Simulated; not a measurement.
Set up this calculation, as the native input.

| Quantity | Value |
| --- | --- |
| Task | single point |
| Functional | PBE |
| Potentials or basis | built-in PAW |
| Cutoff | 420 eV (not typed: the program's choice for these potentials) |
| k mesh | 4 × 6 × 6 |
| Occupations | fermi-dirac, width 0.05 eV |
| Spin | no spin polarisation |

The system is SiO2.

```
Si O
1.0
     8.27706    0.00000    0.00000
     0.00000    4.40434    2.48102
     0.00000   -4.40434    2.48102
Si O
4 8
Direct
  0.06492 0.65884 0.34202
  0.56425 0.34046 0.66311
  0.44353 0.66936 0.33849
  0.93439 0.32436 0.65982
  0.96059 0.96847 0.53466
  0.50419 0.39699 0.39273
  0.04006 0.53744 0.97445
  0.74991 0.42195 0.74170
  0.45818 0.54617 0.97353
  0.24915 0.74758 0.43532
  0.54035 0.96790 0.53925
  0.00507 0.39960 0.39724
```

The cell comes from a database or a generator and needn't be the stable form of this composition.

The cell isn't the ideal one: atoms moved at random, drawn with an rms of 0.05 Å.

These files were run (other wordings do the same):

input.yaml

```yaml
crystal:
  lattice:
    - [8.27706003, 0.0, 0.0]
    - [0.0, 4.40433797, 2.4810154021]
    - [0.0, -4.40433797, 2.4810154021]
  atoms:
    - { symbol: Si, position: [0.064915, 0.658836, 0.342022] }
    - { symbol: Si, position: [0.564247, 0.340455, 0.663105] }
    - { symbol: Si, position: [0.443528, 0.669357, 0.338491] }
    - { symbol: Si, position: [0.934388, 0.324362, 0.659815] }
    - { symbol: O, position: [0.960592, 0.968465, 0.534663] }
    - { symbol: O, position: [0.504192, 0.396989, 0.392729] }
    - { symbol: O, position: [0.040064, 0.537437, 0.974455] }
    - { symbol: O, position: [0.749911, 0.421953, 0.741701] }
    - { symbol: O, position: [0.458176, 0.546174, 0.973527] }
    - { symbol: O, position: [0.249149, 0.747577, 0.435317] }
    - { symbol: O, position: [0.540349, 0.967901, 0.539254] }
    - { symbol: O, position: [0.005074, 0.399604, 0.397238] }
hamiltonian:
  xc: pbe
  pseudopotentials: { kind: paw }
kpoints:
  mp_grid: { grid: [4, 6, 6] }
scf:
  occupations: { method: fermi_dirac, width: 0.05 }
output:
  forces: true
  stress: true
  eigenvalues: true
```

Potentials or basis: built-in PAW.

Launch:

```sh
$ dft run input.yaml --threads 4 --pin off --max-ram 11264MiB --backend cpu --events-out ev --progress --plain --runs-dir out
```

Results of the run:

| Item | Value |
| --- | --- |
| Pressure | 5.3 GPa |
| Largest force | 3.829 eV/Å |
| Band gap on the k mesh | 5.64 eV, direct |

Caveat: the pressure holds a Pulay correction of +0.5 GPa for the finite cutoff.

Wall time 11 s on 4 threads of Arm Neoverse V2 (shared host), peak memory 0.72 GiB.
